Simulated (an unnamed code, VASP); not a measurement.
# Al35BN36 (B_Al): VASP beside the unnamed code, part 2 of 2

Aim: how closely do two programs agree when they are given the same cell, functional and k mesh? Of the first pair: The structure shown is the start of the unnamed-code relaxation below; VASP solves that cell, so the two are compared at the walk's first step.

VASP 6.6.1 and the unnamed code.

So far: Set-up; the unnamed code: relaxation, r2SCAN.

### 3. VASP: single point, r2SCAN, start cell, pair 1

Level of this step: r2SCAN, spin-polarised from a ferromagnetic start; plane waves and PAW (Al, N, B) (VASP).

The same cell, functional and mesh now go to VASP, with its own data sets.

Lines of VASP's logs that name or quote its potential files are left out.

The input, INCAR:

```
SYSTEM = Al35BN36
PREC = Accurate
ENCUT = 580
EDIFF = 1E-06
NELM = 200
ISMEAR = 0
SIGMA = 0.01
LREAL = Auto
ALGO = Normal
METAGGA = R2SCAN
LASPH = .TRUE.
NELECT = 289
NBANDS = 200
ISPIN = 2
MAGMOM = 0 0 0 0 0.02 0 0 0 0 0 0 -0 0 0 0 -0 0 0 0 0 0 0 -0 0.01 -0 -0 0 0.01 0.01 -0 0 0 0 0 0 -0 0.04 0 -0 0.05 0.05 -0 -0 -0 0 0.01 0 0 0 0 -0 0 -0 0 0 0 0 0 0 0.04 0.02 -0 0 0.04 -0 -0 0 0 -0 0 0 0.02
LORBIT = 11
LWAVE = .FALSE.
LCHARG = .FALSE.
ISIF = 2
ISYM = 0
NUPDOWN = 1
GGA_COMPAT = .FALSE.
LMIXTAU = .TRUE.
NCORE = 2
```

The input, POSCAR:

```
Al35BN36
1.0
    9.3195655359      0.0000000860      0.0000000000
   -4.6597828424      8.0709804634      0.0000000000
    0.0000000000      0.0000000000      9.9564777190
Al N B
35 36 1
Direct
    0.2241281201      0.1170768514      0.2505048543
    0.1052805470      0.2185352819      0.5011373641
    0.2168844268      0.1082875848      0.7521464127
    0.1145095440      0.2197658634      0.9980207138
    0.2201842735      0.4433862772      0.2448594843
    0.1111329396      0.5553416974      0.4945842434
    0.2252514137      0.4449609309      0.7453219110
    0.1050589795      0.5517677823      0.0004025802
    0.2236464930      0.7834637947      0.2481148524
    0.1074667786      0.8890649684      0.4959969920
    0.2177512664      0.7723008387      0.7479053547
    0.1109801371      0.8850531881      0.9960304517
    0.5556686736      0.1160980325      0.2515797324
    0.4478984380      0.2200696643      0.5016492921
    0.5551260943      0.1095424473      0.7447548430
    0.4499563581      0.2230809465      0.9981519851
    0.5571704742      0.4459179363      0.2447936980
    0.5508602499      0.4408729483      0.7526708954
    0.4400058783      0.5519056802      0.0028389840
    0.5515878884      0.7791458524      0.2473588622
    0.4420110136      0.8889471353      0.5040629971
    0.5586472402      0.7751903230      0.7476092661
    0.4460839131      0.8913789340      0.9950181459
    0.8931954248      0.1171138906      0.2498212792
    0.7727194654      0.2218274399      0.5017026243
    0.8834967101      0.1078997686      0.7520266917
    0.7721092175      0.2193802775      0.0016275114
    0.8890264274      0.4442597699      0.2445866971
    0.7771048952      0.5546309960      0.5045633749
    0.8945213133      0.4455947997      0.7482083735
    0.7746512571      0.5579341883      0.9973253876
    0.8931443961      0.7823379021      0.2524539371
    0.7778628426      0.8924144924      0.4957826592
    0.8889592643      0.7801640646      0.7541152817
    0.7816454879      0.8890108166      0.9960642990
    0.2164463614      0.1090675396      0.4420332294
    0.1110534191      0.2168304084      0.1905293271
    0.2199987122      0.1122525306      0.9362124100
    0.1073804293      0.2237419603      0.6928546615
    0.2267522954      0.4441657363      0.4379356960
    0.1127084360      0.5613932546      0.1892604044
    0.2245235490      0.4469137296      0.9448944964
    0.1142807307      0.5614791178      0.6918556134
    0.2283652886      0.7802651746      0.4400485918
    0.1095208333      0.8829114409      0.1902343433
    0.2244756887      0.7751459701      0.9373153100
    0.1146776093      0.8862991334      0.6900723523
    0.5563218848      0.1159949471      0.4377364288
    0.4467513800      0.2184060499      0.1901104038
    0.5611252655      0.1162398987      0.9402567117
    0.4390981940      0.2206640160      0.6927110364
    0.5498851068      0.4426503036      0.4421704266
    0.4422239625      0.5528773093      0.1859457784
    0.5613298571      0.4484690513      0.9389234088
    0.4452248325      0.5508018489      0.6916773375
    0.5528142327      0.7721395165      0.4424778646
    0.4451920246      0.8842916910      0.1921876445
    0.5577851180      0.7778259383      0.9449760513
    0.4439687231      0.8939896453      0.6900836012
    0.8845567783      0.1122028393      0.4385041702
    0.7807810952      0.2284099114      0.1906266507
    0.8935289136      0.1098768517      0.9403466029
    0.7809121929      0.2284111504      0.6901782130
    0.8898275639      0.4484913500      0.4440624611
    0.7734915434      0.5542451693      0.1868573458
    0.8841224326      0.4423118034      0.9371991043
    0.7830710051      0.5555721455      0.6895335071
    0.8857060133      0.7802082972      0.4383032959
    0.7762061382      0.8899056274      0.1858432321
    0.8876752514      0.7719708841      0.9411459820
    0.7778838832      0.8836615285      0.6895140223
    0.4420636808      0.5518661558      0.4955988593
```

The input, KPOINTS:

```
Points of the shifted mesh
1
Reciprocal
 0.2500000000  0.2500000000  0.2500000000 1
```

PAW data sets: Al, N and B (PBE family, release 64).

Started as:

```console
$ mpirun -np 8 vasp_std
```

Numbers of over 12 decimals in the logs are rounded to 6 here.

The log of the run:

```text
[banner, memory and clock lines left out]
running    8 mpi-ranks, on    1 nodes
[...]
|                                                                             |
|               ----> ADVICE to this user running VASP <----                  |
|                                                                             |
|     You enforced a specific xc type in the INCAR file but a different       |
|     [... a line on the potential file left out ...]
|     I HOPE YOU KNOW WHAT YOU ARE DOING!                                     |
|                                                                             |

 LDA part: xc-table for (None), standard interpolation
 POSCAR, INCAR and KPOINTS ok, starting setup
[...]
entering main loop
       N       E                     dE             d eps       ncg     rms          rms(c)
DAV:   1     0.115516580547E+04    0.11552E+04   -0.14822E+05   800   0.148E+03
DAV:   2    -0.689258274666E+03   -0.18444E+04   -0.17647E+04  1008   0.297E+02
DAV:   3    -0.831374449117E+03   -0.14212E+03   -0.14082E+03   976   0.883E+01
DAV:   4    -0.833645516959E+03   -0.22711E+01   -0.22612E+01   960   0.116E+01
DAV:   5    -0.833690025954E+03   -0.44509E-01   -0.44458E-01   976   0.152E+00BRMIX: very serious problems
 the old and the new charge density differ
 old charge density:   288.00000 new  289.00000
    0.533E+01
DAV:   6    -0.703897749843E+03    0.12979E+03   -0.29439E+02   944   0.330E+01    0.236E+01
DAV:   7    -0.677016858346E+03    0.26881E+02   -0.14513E+01   920   0.101E+01    0.134E+01
DAV:   8    -0.703879740093E+03   -0.26863E+02   -0.83535E+00   840   0.941E+00    0.765E+00
DAV:   9    -0.668809165248E+03    0.35071E+02   -0.88130E+00   832   0.808E+00    0.212E+00
[...]
DAV:  23    -0.676778258225E+03    0.37330E-05   -0.81016E-06   872   0.970E-03    0.629E-03
DAV:  24    -0.676778264215E+03   -0.59900E-05   -0.41497E-06   832   0.757E-03    0.296E-03
DAV:  25    -0.676778264054E+03    0.16164E-06   -0.76537E-07   576   0.303E-03
   1 F= -.67677826E+03 E0= -.67677826E+03  d E =-.603402E-25  mag=     1.0000
```

From OUTCAR (step 3):

```text
  FREE ENERGIE OF THE ION-ELECTRON SYSTEM (eV)
  ---------------------------------------------------
  free  energy   TOTEN  =      -676.7782640535 eV

  energy  without entropy=     -676.7782640535  energy(sigma->0) =     -676.77826405

 magnetization (x)
# of ion       s       p       d       tot
------------------------------------------
    1        0.002   0.003   0.000   0.005
    2        0.001   0.001   0.000   0.002
    3        0.001   0.002   0.000   0.003
    4        0.002   0.002   0.000   0.004
    5        0.002   0.007   0.000   0.009
    6        0.001   0.001   0.000   0.002
    7        0.000   0.001   0.000   0.001
    8        0.001   0.003   0.000   0.004
    9        0.001   0.002   0.000   0.003
   10        0.000   0.001   0.000   0.001
   11        0.002   0.001   0.000   0.003
   12        0.000   0.001   0.000   0.001
   13        0.002   0.003   0.000   0.005
[...]
--------------------------------------------------
tot          0.217   0.123   0.000   0.340
```

The run ends at a pressure of 1.37 GPa, with forces up to 2.3 eV/Å.

### 4. Side by side

Known differences besides the potentials themselves: VASP starts from the moments at which the unnamed code ended; VASP keeps PBE cores, the unnamed code makes them for the functional; fixed occupations in the unnamed code, narrow Gaussian smearing in VASP; the cutoff is 500 eV in the unnamed code and 580 eV in VASP (PREC = Accurate, projectors in real space). Total energies have different zeros and are not compared.

Forces on 9 of the 72 atoms, those with the largest forces and the largest differences (eV/Å; atoms numbered as in POSCAR):

| atom | unnamed code x, y, z | VASP x, y, z |
| --- | --- | --- |
| Al13 | 1.185, -1.000, -0.420 | 1.193, -1.012, -0.436 |
| Al14 | -1.937, 0.779, 0.084 | -1.951, 0.775, 0.097 |
| Al15 | -0.321, 1.008, 0.871 | -0.322, 1.018, 0.894 |
| Al20 | 1.376, -0.884, 0.632 | 1.389, -0.895, 0.630 |
| Al27 | 1.592, 0.757, -0.133 | 1.600, 0.760, -0.125 |
| N40 | 1.181, 0.954, 0.758 | 1.165, 0.944, 0.750 |
| N43 | 0.672, -1.573, -0.999 | 0.675, -1.587, -1.008 |
| N52 | -1.368, 1.349, -0.005 | -1.354, 1.348, -0.007 |
| N57 | -1.255, 1.664, -0.874 | -1.267, 1.677, -0.880 |

The forces differ by 7.0 meV/Å r.m.s., which is 0.9 % of the r.m.s. force of 0.742 eV/Å (both taken over all components). At the cell compared the moments add up to 1.19 μB in the unnamed code and 0.35 μB in VASP, so unlike magnetic states are compared. The cell carries a charge of -1 e against a uniform background, so its pressure also hangs on how the neutralising background is counted, and in a defect's cell a gap may be the spacing between its levels.

### 5. The unnamed code: relaxation, r2SCAN

This run makes the geometry at which the two programs are then compared.

The structure compared here is the end of the unnamed-code relaxation.

This is the run of step 2 again, met here at its other cell.

### 6. VASP: single point, r2SCAN, relaxed atoms in a fixed cell, pair 2

The same cell, functional and mesh now go to VASP, with its own data sets.

INCAR is that of step 3.

The input, POSCAR:

```
Al35BN36
1.0
    9.3195655372      0.0000000854      0.0000000000
   -4.6597828426      8.0709804647      0.0000000000
    0.0000000000      0.0000000000      9.9564777200
Al N B
35 36 1
Direct
    0.2230200538      0.1113576026      0.2478517483
    0.1142517639      0.2282063865      0.4964933990
    0.2220313806      0.1109970360      0.7475601426
    0.1128876476      0.2234110555      0.9965275982
    0.2119475610      0.4400449639      0.2591864132
    0.1133706889      0.5510922858      0.4953104122
    0.2250587929      0.4458694460      0.7408673381
    0.1128360845      0.5567100175      0.9958122262
    0.2230750995      0.7788065686      0.2475200328
    0.1101919029      0.8881770283      0.4981288960
    0.2218920388      0.7773468505      0.7471070883
    0.1118040502      0.8892570325      0.9990727303
    0.5563711648      0.1115830569      0.2490706991
    0.4423331236      0.2262879803      0.4987291948
    0.5545664263      0.1105895709      0.7485905065
    0.4450538078      0.2237153105      0.9992804612
    0.5522795973      0.4478480638      0.2536138263
    0.5546951481      0.4459491011      0.7452238923
    0.4423305234      0.5546365851      0.0003109584
    0.5521032366      0.7711436593      0.2535222515
    0.4417958361      0.8820357649      0.4986019042
    0.5546934035      0.7754311900      0.7449907078
    0.4451555890      0.8883097053      0.9990858396
    0.8959246474      0.1220500318      0.2538075979
    0.7762516262      0.2214984300      0.5001013905
    0.8888423091      0.1106636526      0.7479498721
    0.7780368069      0.2225348796      0.9985716744
    0.8966780524      0.4407217202      0.2541014228
    0.7720650423      0.5576922779      0.5009685423
    0.8886892288      0.4448447556      0.7475841296
    0.7770650391      0.5543872123      0.0017811212
    0.8881834846      0.7773801184      0.2493171909
    0.7725404253      0.8815138205      0.5008074165
    0.8888312723      0.7778309667      0.7512577698
    0.7770061339      0.8894658811      0.0016993548
    0.2206269607      0.1110019127      0.4387132134
    0.1151431781      0.2202988420      0.1851152849
    0.2231772418      0.1110656181      0.9377025941
    0.1109739745      0.2214336461      0.6881311837
    0.2576645799      0.4618919900      0.4532578324
    0.1153926402      0.5624374848      0.1837987057
    0.2237003920      0.4455588664      0.9329891827
    0.1107511319      0.5552899629      0.6875589919
    0.2202688198      0.7759908524      0.4384133521
    0.1117061409      0.8892270922      0.1894532358
    0.2234265886      0.7797455290      0.9371494285
    0.1106162214      0.8883593280      0.6890616584
    0.5528004903      0.1097533881      0.4403416151
    0.4463487628      0.2242026031      0.1912552855
    0.5548404483      0.1112026939      0.9393242790
    0.4444372218      0.2222350003      0.6889335229
    0.5438335935      0.4570013191      0.4476993025
    0.4389762702      0.5526186406      0.1887633658
    0.5546608966      0.4456777564      0.9374012346
    0.4471063248      0.5566106021      0.6722283405
    0.5439593234      0.7541561052      0.4475172061
    0.4464978173      0.8886093351      0.1910964511
    0.5547270769      0.7763517578      0.9371813961
    0.4443463558      0.8883233530      0.6887747509
    0.8833450460      0.1048786135      0.4453015082
    0.7753757525      0.2208276056      0.1875494832
    0.8889401919      0.1111847214      0.9388692160
    0.7768694812      0.2214262647      0.6906938668
    0.8818212548      0.4449279119      0.4452778459
    0.7770141529      0.5526987076      0.1933494329
    0.8887890537      0.4450869018      0.9384684256
    0.7778206428      0.5568486102      0.6912811743
    0.8885623618      0.7779049540      0.4398993299
    0.7770258037      0.8904537578      0.1932441656
    0.8885802313      0.7779676493      0.9420448662
    0.7779556595      0.8875828017      0.6911246340
    0.4455170141      0.5554510816      0.5046373196
```

KPOINTS is that of step 3.

Started as:

```console
$ mpirun -np 8 vasp_std
```

The log of the run:

```text
[banner, memory and clock lines left out]
running    8 mpi-ranks, on    1 nodes
[...]
[... a notice as in an earlier step ...]

 LDA part: xc-table for (None), standard interpolation
 POSCAR, INCAR and KPOINTS ok, starting setup
[...]
entering main loop
       N       E                     dE             d eps       ncg     rms          rms(c)
DAV:   1     0.115386385547E+04    0.11539E+04   -0.14815E+05   800   0.148E+03
DAV:   2    -0.687683376317E+03   -0.18415E+04   -0.17578E+04   992   0.297E+02
DAV:   3    -0.832661116899E+03   -0.14498E+03   -0.14376E+03   976   0.898E+01
DAV:   4    -0.834957459604E+03   -0.22963E+01   -0.22887E+01   960   0.118E+01
DAV:   5    -0.835002095175E+03   -0.44636E-01   -0.44591E-01   976   0.154E+00BRMIX: very serious problems
 the old and the new charge density differ
 old charge density:   288.00000 new  289.00000
    0.527E+01
DAV:   6    -0.707283239741E+03    0.12772E+03   -0.29013E+02   936   0.325E+01    0.234E+01
DAV:   7    -0.680440371293E+03    0.26843E+02   -0.13975E+01   928   0.999E+00    0.133E+01
DAV:   8    -0.707193586093E+03   -0.26753E+02   -0.87558E+00   840   0.954E+00    0.765E+00
DAV:   9    -0.672401059001E+03    0.34793E+02   -0.88729E+00   832   0.808E+00    0.208E+00
[...]
DAV:  24    -0.680101011317E+03   -0.38300E-05   -0.51655E-07   496   0.185E-03    0.309E-03
DAV:  25    -0.680101014086E+03   -0.27690E-05   -0.40978E-07   496   0.181E-03    0.129E-03
DAV:  26    -0.680101014771E+03   -0.68495E-06   -0.24139E-07   496   0.140E-03
   1 F= -.68010101E+03 E0= -.68010101E+03  d E =-.406565E-13  mag=     1.0000
```

OUTCAR, selected parts (step 6):

```text
  FREE ENERGIE OF THE ION-ELECTRON SYSTEM (eV)
  ---------------------------------------------------
  free  energy   TOTEN  =      -680.1010147713 eV

  energy  without entropy=     -680.1010147713  energy(sigma->0) =     -680.10101477

 magnetization (x)
# of ion       s       p       d       tot
------------------------------------------
    1        0.000   0.002   0.000   0.002
    2       -0.000   0.001   0.000   0.000
    3        0.001   0.000   0.000   0.001
    4        0.002   0.002   0.000   0.003
    5        0.008   0.024   0.000   0.033
    6        0.001   0.003   0.000   0.005
    7        0.000   0.000   0.000   0.000
    8        0.002   0.002   0.000   0.004
    9        0.000   0.001   0.000   0.001
   10        0.000   0.000   0.000   0.000
   11        0.000   0.000   0.000   0.001
   12       -0.000  -0.000   0.000  -0.000
   13        0.000   0.001   0.000   0.001
[...]
--------------------------------------------------
tot          0.107   0.265   0.000   0.373
```

The run ends at a pressure of -0.36 GPa, with forces up to 0.069 eV/Å.

### 7. Differences

What differs besides the data sets and the points named for the pairs above, as far as they apply: site moments are counted in spheres of each program's own size. Total energies have different zeros and are not compared.

The two programs side by side:

| quantity | unnamed code | VASP | difference |
| --- | --- | --- | --- |
| total moment, fixed by the input (μB) | 1.00 | 1.00 | 0.00 |
| moment on N40 (μB) | 0.05 | 0.05 | 0.00 |

The largest component of a force difference here is 52 meV/Å. The cell carries a charge of -1 e against a uniform background, so its pressure also hangs on how the neutralising background is counted, and in a defect's cell a gap may be the spacing between its levels.

### 8. What came out

| Property | Result |
| --- | --- |
| r.m.s. force difference (single point, r2SCAN, start cell, pair 1) | 0.94 % of the r.m.s. force |
| difference in moment on N40 (single point, r2SCAN, relaxed atoms in a fixed cell, pair 2) | -0.0030 μB |
| r.m.s. force difference (single point, r2SCAN, relaxed atoms in a fixed cell, pair 2) | 7.7 meV/Å |

In words: The r.m.s. force difference is 7.7 meV/Å (single point, r2SCAN, relaxed atoms in a fixed cell, pair 2), within the 12 meV/Å picked in this series as the mark of a large difference. The single point, r2SCAN, start cell, pair 1 pair compares unlike magnetic states, so its differences don't measure the programs. Such differences can come from data sets, numerical settings and the points named under the comparisons, not from the functional's error against experiment.

[Lines on the potential files, build, host, timing and source positions are cut from VASP's logs without a mark.]

[Logs are printed without paths, hosts, clocks, repeated set-up lines and the standing remarks that a program may print on its own settings, such as how far it seeks lower states.]

[Hosts, paths, dates, database ids (printed as entryN), source tags and the programs' standing remarks are cut or masked in the printed files.]

[VASP runs that did not converge can be left out without a line of their own.]
